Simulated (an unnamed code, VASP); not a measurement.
**Mg in VASP and in the unnamed code**

```
CELL_PARAMETERS angstrom
3.17683 0.00000 0.00000
-1.58841 2.75121 0.00000
0.00000 0.00000 10.31886
ATOMIC_POSITIONS crystal
Mg 0.66667 0.33333 0.75000
Mg 0.00000 0.00000 0.50000
Mg 0.33333 0.66667 0.25000
Mg 0.00000 0.00000 0.00000
```

Alike in both runs: task relaxation of cell and atoms; functional PBEsol; dispersion D3(BJ); k mesh 10 × 10 × 3; occupations fermi-dirac, width 0.05 eV; no spin polarisation.

|  | VASP | unnamed code |
| --- | --- | --- |
| version | VASP 6.6.1 | unnamed code |
| potentials or method | VASP PAW PBE potentials, release 64 (Mg) | unnamed-code PAW |
| plane-wave cutoff (eV) | 600 | 420 |
| valence electrons in the cell | 8 | 40 |

```tsv
	VASP	unnamed code	unnamed code less VASP
gap on the k mesh at the Fermi level, each at its own relaxed structure (eV)	none	none	-
relaxed volume (Å³/atom)	21.45	21.47	+0.018
relaxed cell length with the largest relative difference (Å)	10.248	10.255	+0.0074
energy change over the relaxation (meV/atom)	-7	-7	+0.2
```

A gap of «none» marks a metal or a gap that the smearing closes. The two sets of potentials don't hold the same shells in valence.

Caveats: pairwise dispersion overbinds metals, which lowers pressure and volume; the PAW data sets were made with another functional, which shifts forces and pressure a little (VASP); the plane-wave basis is chosen anew once the cell has moved, so the energies of steps on either side of that aren't comparable (unnamed code); the PAW data sets come from PBE, with cores solved anew for the run's functional, which leaves a small shift of forces and pressure (unnamed code).

Time and hardware:

- unnamed code: 5.8 s of wall time on 2 threads of an Arm Neoverse V1, started by `dft run input.yaml --threads 2 --pin off --max-ram 5632MiB --backend cpu --events-out ev --progress --plain --runs-dir out`.

Each run was timed once on a host shared with other jobs, which can slow it. The unnamed code's time covers its whole relaxation, of 4 steps. The unnamed code was a development build.
